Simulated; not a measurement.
Input of a run:

File input.yaml:

```yaml
crystal:
  lattice:
    - [0.0, 2.1657188437, 2.1657188437]
    - [2.1657188437, 0.0, 2.1657188437]
    - [2.1657188437, 2.1657188437, 0.0]
  atoms:
    - { symbol: Ti, position: [0.0, 0.0, 0.0] }
    - { symbol: C, position: [0.5, 0.5, 0.5] }
kpoints:
  mp_grid: { grid: [11, 11, 11] }
  band_path:
    path:
      - [0.0, 0.0, 0.0]
      - [0.5, 0.0, 0.5]
      - [0.5, 0.25, 0.75]
      - [0.375, 0.375, 0.75]
      - [0.0, 0.0, 0.0]
      - [0.5, 0.5, 0.5]
      - [0.625, 0.25, 0.625]
      - [0.5, 0.25, 0.75]
    npoints: 8
scf:
  occupations: { method: fermi_dirac, width: 0.05 }
hamiltonian:
  xc: r2scan
  pseudopotentials: { kind: all_electron, lapw: { basis_error: 0.001 } }
output:
  forces: true
  stress: true
  eigenvalues: true
```

Potentials or basis: all-electron LAPW, scalar-relativistic.

Launch:

```sh
$ dft run input.yaml --threads 1 --pin off --max-ram 3072MiB --backend cpu --events-out ev --progress --plain --runs-dir out
```

Q: Estimate the band gap along the path.

A: None (metal or under the smearing width).

Q: Predict the pressure.

A: -0.7 GPa.

Levels at the corners of the path, in eV from the Fermi level:
| point | band 8 | band 9 | band 10 | band 11 | band 12 | band 13 | band 14 | band 15 | band 16 |
| --- | --- | --- | --- | --- | --- | --- | --- | --- | --- |
| Γ | -34.05 | -13.32 | 0.77 | 0.77 | 0.77 | 1.60 | 1.60 | 1.60 | 1.65 |
| X | -34.23 | -11.01 | -3.76 | -1.60 | -0.22 | -0.22 | 2.67 | 3.67 | 3.67 |
| W | -34.23 | -10.40 | -3.39 | -3.39 | -3.00 | 2.90 | 2.90 | 3.67 | 5.15 |
| K | -34.18 | -10.47 | -3.71 | -3.64 | -1.99 | 1.52 | 3.28 | 3.97 | 5.53 |
| Γ | -34.05 | -13.32 | 0.77 | 0.77 | 0.77 | 1.60 | 1.60 | 1.60 | 1.65 |
| L | -34.10 | -9.78 | -6.18 | -3.19 | -3.19 | 3.04 | 3.04 | 4.28 | 8.43 |
| U | -34.18 | -10.47 | -3.71 | -3.64 | -1.99 | 1.52 | 3.28 | 3.97 | 5.53 |
| W | -34.23 | -10.40 | -3.39 | -3.39 | -3.00 | 2.90 | 2.90 | 3.67 | 5.15 |

A run of the r2SCAN band structure behind this (2 atoms in its input) needed 14 s (wall time) on one thread of Arm Neoverse V1, with a peak memory of 0.34 GiB. The host was shared, and the program was a development build.
